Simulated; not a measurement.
# TaS2: single points about a listed cell, part 2 of 2

How do energy, forces, pressure and gap of TaS2 change under moves of single atoms, random distortions, further strains and shifts, swapped elements, distortions that keep the symmetry? Each case is one self-consistent run.

DFT PBEsol, scalar-relativistic, plane waves, PAW. Earlier steps stand in the parts before.

## Step 8: A random distortion, cell strained

What differs from the listed cell: strain xx, yy, zz, yz, xz, xy = +0.0, +1.6, +0.3, +0.1, +0.2, -0.7 %; atoms moved by 0.25 Å root mean square, at most 0.30 Å.

File input.yaml:

```yaml
crystal:
  lattice:
    - [3.34903062, -0.022177014, 0.0059295038]
    - [-1.6937211675, 2.9598259002, -0.0012240397]
    - [0.0103722, 0.003516, 5.8779902]
  atoms:
    - { symbol: Ta, position: [0.0047149365, 0.0462776108, 0.0213976109] }
    - { symbol: S, position: [0.3833841137, 0.6147086222, 0.2550204778] }
    - { symbol: S, position: [0.6119009499, 0.339013767, 0.7235819113] }
basis:
  ecutwfc: 420
kpoints:
  mp_grid: { grid: [12, 12, 6] }
hamiltonian:
  xc: pbesol
scf:
  occupations: { method: gaussian, width: 0.1 }
output:
  forces: true
  stress: true
  eigenvalues: true
```

The program printed, shortened:

```text
Warning: RAYON_NUM_THREADS=1 ignored (pool sized by the plan → 1); use --threads N
[...]
Pseudopotentials: kind: paw
Pseudopotential: Ta, paw, valence charge 13, recommended cutoff 420 eV (normal), Ta.paw
Pseudopotential: S, paw, valence charge 6, recommended cutoff 420 eV (normal), S.paw
Functional definition: PBEsol
[...]
Crystal: 3 atoms, lattice volume = 58.045 Å³
Basis set: ecut = 420 eV, 1137 PW (Γ), exchange–correlation on 48×48×80 points (8 copies of the dense FFT grid, shifted against one another)
Bands: 17, of which v1, the nominal top of the filled ones, is band 13 counted from 1 (12 counted from 0)
Symmetry: 1 space group operations
Space group: P1 (ITA 1), of the structure as read, at distance tolerance 3.9e-5 Å
k-points: 436 of 864 (time reversal used)
[...]
SCF iter   1: F=—  HF=-11578.487180 eV  |F-HF|=—  |Δ(HF+E_count)|=         —  Δρ=1.05e-2  dr2=1.38e-1  ethr=1.77e-3  ⟨swp⟩=5.2  Hψ=40816  notcnv=0
[...]
SCF iter   7: F=-11578.462279 eV  HF=-11578.462279 eV  |F-HF|=6.80e-9  |Δ(HF+E_count)|=   3.70e-8  Δρ=4.58e-6  dr2=1.62e-8  ethr=4.00e-10  ⟨swp⟩=6.6  Hψ=33786  notcnv=0
[...]
SCF converged after 7 iterations
Free energy (F): -11578.462279 eV
[...]
E sigma→0 (E₀):  -11578.458329 eV
Entropy (-TS):   -0.007900 eV (-2.633 meV/atom)
Fermi energy:    10.408001 eV
[...]
--- Forces (eV/Å), atoms counted from 1 ---
  atom   1  Ta     0.61668174    -1.94777127    -4.77494181
  atom   2  S     -1.49573583     2.07063765     2.68451327
  atom   3  S      0.87905431    -0.12286746     2.09046914
[...]
--- Stress (GPa, compression-positive) ---
       -3.906094       7.264614      -8.846701
        7.264614       8.054710       7.902342
       -8.846702       7.902342       1.217521
  P = ⅓ Tr σ = 1.7887 GPa (17.887 kbar)
--- Band table (eV; the first three rows and the last of 436) ---
  k-point 0: bands = ["-58.2879", "-24.9006", "-24.8217", "-24.6427", "-4.6785", "-2.4848", "3.2787", "6.0077", "6.7169", "8.6116", "9.3666", "9.3884", "10.4754", "11.0021", "11.6676", "12.4240", "14.6715"]
[...]
```

Run time: 34 s. Hardware: 1 thread of an Arm CPU, shared host; peak memory 0.67 GiB.

## Step 9: A single atom displaced

The change: atom 1 (Ta) moved by 0.09 Å.

File input.yaml:

```yaml
crystal:
  lattice:
    - [3.3500021206, 0.0, 0.0]
    - [-1.6750010603, 2.9011869392, 0.0]
    - [0.0, 0.0, 5.86]
  atoms:
    - { symbol: Ta, position: [0.023760297, 0.013132556, -0.0098498294] }
    - { symbol: S, position: [0.3333333333, 0.6666666667, 0.25] }
    - { symbol: S, position: [0.6666666667, 0.3333333333, 0.75] }
basis:
  ecutwfc: 420
kpoints:
  mp_grid: { grid: [12, 12, 6] }
hamiltonian:
  xc: pbesol
scf:
  occupations: { method: gaussian, width: 0.1 }
output:
  forces: true
  stress: true
  eigenvalues: true
```

The program printed:

```text
Warning: RAYON_NUM_THREADS=1 ignored (pool sized by the plan → 1); use --threads N
[... 7 set-up lines as earlier in the session ...]
Crystal: 3 atoms, lattice volume = 56.953 Å³
Basis set: ecut = 420 eV, 1135 PW (Γ), exchange–correlation on 48×48×80 points (8 copies of the dense FFT grid, shifted against one another)
Bands: 17, of which v1, the nominal top of the filled ones, is band 13 counted from 1 (12 counted from 0)
[... 2 set-up lines as earlier in the session ...]
k-points: 436 of 864 (time reversal used)
[... 10 set-up lines as earlier in the session ...]
SCF iter   1: F=—  HF=-11579.455099 eV  |F-HF|=—  |Δ(HF+E_count)|=         —  Δρ=6.80e-3  dr2=4.57e-2  ethr=1.77e-3  ⟨swp⟩=5.2  Hψ=40808  notcnv=0
preconditioner: auto → LDOS  [metal: Δε(μ)=0.003 eV  Ē_g=8.914 eV  σ=0.100 eV  W_gap=0.02  n_scr=10 (ndim 8)  ℏωp=20.3 eV  f_vac=0.012  D(μ)=1.90/eV (n_scr^D=22)  β→1.0]
SCF iter   2: F=—  HF=-11579.446535 eV  |F-HF|=—  |Δ(HF+E_count)|=   8.56e-3  Δρ=3.10e-3  dr2=4.79e-3  ethr=1.83e-4  ⟨swp⟩=2.1  Hψ=13840  notcnv=0  defer=3
preconditioner: auto → Kerker (q_TF=auto, 2.378 Å⁻¹)  [metal: Δε(μ)=0.003 eV  Ē_g=8.981 eV  σ=0.100 eV  W_gap=0.01  n_scr=10 (ndim 8)  ℏωp=20.3 eV  f_vac=0.009  D(μ)=1.86/eV (n_scr^D=22)  β→0.5]
SCF iter   3: F=—  HF=-11579.445134 eV  |F-HF|=—  |Δ(HF+E_count)|=   1.40e-3  Δρ=9.89e-4  dr2=5.63e-4  ethr=1.91e-5  ⟨swp⟩=2.0  Hψ=10719  notcnv=0  defer=3
SCF iter   4: F=—  HF=-11579.445073 eV  |F-HF|=—  |Δ(HF+E_count)|=   6.11e-5  Δρ=1.29e-4  dr2=1.46e-5  ethr=2.25e-6  ⟨swp⟩=2.0  Hψ=10280  notcnv=0  defer=3
SCF iter   5: F=—  HF=-11579.445093 eV  |F-HF|=—  |Δ(HF+E_count)|=   1.97e-5  Δρ=2.84e-5  dr2=1.68e-6  ethr=5.84e-8  ⟨swp⟩=2.6  Hψ=11008  notcnv=0  defer=3
SCF iter   6: F=—  HF=-11579.445092 eV  |F-HF|=—  |Δ(HF+E_count)|=   1.96e-7  Δρ=1.28e-5  dr2=2.22e-7  ethr=6.71e-9  ⟨swp⟩=2.4  Hψ=9668  notcnv=0  defer=3
SCF iter   7: F=-11579.445092 eV  HF=-11579.445092 eV  |F-HF|=4.38e-9  |Δ(HF+E_count)|=   2.02e-8  Δρ=3.33e-6  dr2=9.91e-9  ethr=4.00e-10  ⟨swp⟩=6.6  Hψ=31496  notcnv=0
SCF 1 converged in 7 iterations: F = -11579.445092 eV  dr2 = 9.91e-9
SCF converged after 7 iterations
Free energy (F): -11579.445092 eV
Harris-Foulkes:  -11579.445092 eV  (|F-HF|=4.38e-9)
Internal energy: -11579.435835 eV  (E = F + TS)
E sigma→0 (E₀):  -11579.440464 eV
Entropy (-TS):   -0.009257 eV (-3.086 meV/atom)
Fermi energy:    10.588764 eV
--- Per-component energies (eV) ---
  E_band       = -187.853543
  E_kinetic    = 583.063119
  E_local      = -1420.629388  (includes V_loc(G=0)·N_el)
  E_nonlocal   = 74.764703
  E_hartree    = 540.564891
  E_xc         = -410.763391
  E_vxc        = -380.522702  (∫ρ·V_xc dr)
  E_paw        = -9441.249467  (= ΣΔE_a)
  E_vpaw       = -125.657249  (= ΣTr[D̂ρ^β])
  E_aug_tail   = 0.000135  (compensation charges beyond the density's cutoff)
  E_ewald      = -1505.523982
  E_core_change = 0.337545  (= ΣΔE_core)
  E_smearing   = -0.009257  (= −TS)
  E_closure    = -0.000000  (closes the sum)
  Σ components = -11579.445092   (vs F -11579.445092, Δ=0.00e0)
--- Forces (eV/Å), atoms counted from 1 ---
  atom   1  Ta    -0.60788880    -0.39505611     1.48155565
  atom   2  S      0.19485381     0.13329293     0.31597403
  atom   3  S      0.41303196     0.26176088    -1.79758747
  max |Σ_I F_I| component: 5.78e-5 eV/Å
--- Stress (GPa, compression-positive) ---
        3.609183       0.647062      -0.801668
        0.647062       2.795704      -0.465672
       -0.801668      -0.465672       8.446860
  P = ⅓ Tr σ = 4.9506 GPa (49.506 kbar)
--- Band table (eV; the first three rows and the last of 436) ---
  k-point 0: bands = ["-58.0583", "-24.5769", "-24.5490", "-24.5366", "-4.5752", "-2.4534", "3.5612", "6.2765", "6.2993", "9.2143", "9.6946", "9.7274", "10.6766", "10.7364", "10.9236", "14.6230", "14.6508"]
  k-point 1: bands = ["-58.0583", "-24.5769", "-24.5490", "-24.5366", "-4.5200", "-2.5710", "3.8058", "6.2811", "6.3062", "8.5966", "9.6629", "9.7028", "10.6740", "10.7252", "11.2911", "14.7068", "14.7510"]
  k-point 2: bands = ["-58.0582", "-24.5770", "-24.5490", "-24.5366", "-4.3906", "-2.8172", "4.4009", "6.2838", "6.3203", "7.5836", "9.6007", "9.6449", "10.6515", "10.7034", "11.7108", "14.8914", "14.9614"]
  k-point 435: bands = ["-58.0448", "-24.8479", "-24.6178", "-24.5140", "-2.9778", "-1.9970", "3.4540", "5.2874", "6.1833", "6.3270", "8.2819", "8.5750", "9.4803", "13.0119", "13.5463", "14.6104", "15.3520"]
```

Wall time 34 s (1 thread of an Arm CPU, shared host); peak memory 0.66 GiB.

Sizes of the forces (eV/Å): Ta1 1.65, S2 0.39, S3 1.86.

## Step 10: All points side by side

The summary covers parts 1 to 2.

```
step                                         case  energy (meV/atom)  pressure (GPa)  largest force (eV/Å)  gap on the mesh (eV)
   2                   a change within a subgroup               +0.0           -10.5                  2.00                  0.00
   3                               one atom moved             +248.2            24.9                  7.91                  0.00
   4               a distortion of lower symmetry              -56.9           -14.4                  1.96                  0.00
   6  one element swapped, cell strained: Ta → Pt                n/a            47.0                  2.36                  0.63
   7              a change within the space group            -189.4*             4.0                  1.45                  0.00
   8           a random distortion, cell strained             +118.5             1.8                  5.19                  0.00
   9                      a single atom displaced             -208.9             5.0                  1.86                  0.00
```

Energies are counted from step 2, with the smearing taken to zero; a star marks another k mesh, which can shift energies by itself, so starred rows don't rank against the others. Other atoms or functionals have another zero of energy (n/a). A gap of 0.00 means none on the mesh at this level.

**Reading.** Among the distorted cells of the listed formula and level the largest force, 7.91 eV/Å, acts on S2 in step 3. The distorted cells of the listed formula and level show no gap on the mesh. These runs have no spin-orbit coupling; with Pt, Ta it would split and shift bands. Spin polarisation is off in the runs that give these values; a magnetic solution could lie lower.

The gaps are Kohn-Sham values of a semilocal functional, not quasiparticle or optical gaps. Such gaps usually fall short of the measured ones.
